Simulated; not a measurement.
## HfPt

```xyz
2
Lattice="3.3298 0.0000 0.0000 0.0000 3.3298 0.0000 0.0000 0.0000 3.3298" Properties=species:S:1:pos:R:3 pbc="T T T"
Hf    0.0000    0.0000    0.0000
Pt    1.6649    1.6649    1.6649
```

Atom numbers follow the list: Hf1, Pt2.

The cell is the one relaxed in the Materials Project (mp-11455), not relaxed further here; entries there can be hypothetical.

No spin–orbit coupling, which matters for the heavy atoms here.

All numbers are computed: DFT, r2SCAN, all-electron LAPW, scalar-relativistic; DFT, r2SCAN, PAW with the program's default frozen-core files, scalar-relativistic.

For LAPW: a Γ-centred 11×11×11 k mesh, Fermi–Dirac smearing of 0.03 eV, basis error target 0.25 meV/atom, no spin polarisation. PAW takes a cutoff of 500 eV at this cell (files made with PBE, cores remade for this functional). The runs share mesh, smearing and spin set-up. Values come from LAPW unless marked.

| Item | Value |
| --- | --- |
| Density of states at the Fermi level (0.2 eV bin) | 1.41 states/eV per cell |
| Volume per atom | 18.46 Å³ |

Give the computed value. Pressure at this cell.

-23.1 kbar.

Give the computed value. Löwdin charges (with 0.28 e of the cell spilling out of the atomic basis, so their sizes and signs hang on that basis).

Hf1 0.17, Pt2 0.11 e.

Predict this quantity. Bader charges (from the PAW run).

Hf1 +1.80, Pt2 -1.80 e.

Band gap: what does the calculation give?

none: bands cross the Fermi level, a metal.

Of two timed runs behind this (inputs of 2 atoms), the shorter took 16 s of wall time and the longer 36 s, on one thread (processor not recorded). Launch command: `dft run input.yaml --threads 1 --pin off --max-ram 2048MiB --backend cpu --events-out ev --progress --plain --runs-dir out`. The program was a development build.
